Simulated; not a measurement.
HgPd (P4/mmm)

Method: DFT r2SCAN, scalar-relativistic, plane waves, PAW.

Cutoff 500 eV; k points 14×14×12 on the computed 2-atom cell (Γ-centred); Gaussian smearing, width 0.10 eV; no spin polarisation.

The structure is relaxed at this level of theory with its symmetry kept. Whether it is the stable form of this composition wasn't checked.

The structure is tetragonal, space group P4/mmm (No. 123). The conventional cell has a = 3.043 Å, b = 3.043 Å, c = 3.775 Å, α = 90.00°, β = 90.00°, γ = 90.00°. Hg (site symmetry 4/mmm) is surrounded by 8 Pd at 2.86 Å and 4 Hg at 3.04 Å. Around Pd (site symmetry 4/mmm) lie 8 Hg at 2.86 Å and 4 Pd at 3.04 Å.

```json
{"Volume per atom": "17.48 Å³", "Formation energy from the elements' standard states (Br, Hg as crystals; uncorrected)": "-0.226 eV/atom", "Generalised Kohn–Sham band gap": "none (metal)", "Density of states at the Fermi level": "0.48 states/eV per cell", "Bulk modulus": "129 GPa", "Its pressure derivative": "5.8", "Bader charges (e)": "Hg (1 in the cell) 0.10, Pd (1 in the cell) -0.10"}
```

Spin-orbit coupling is left out, which matters for the bands of heavy elements.

Cost: 9 runs of about 11 core-minutes in all, on Arm Neoverse V1 (shared hosts).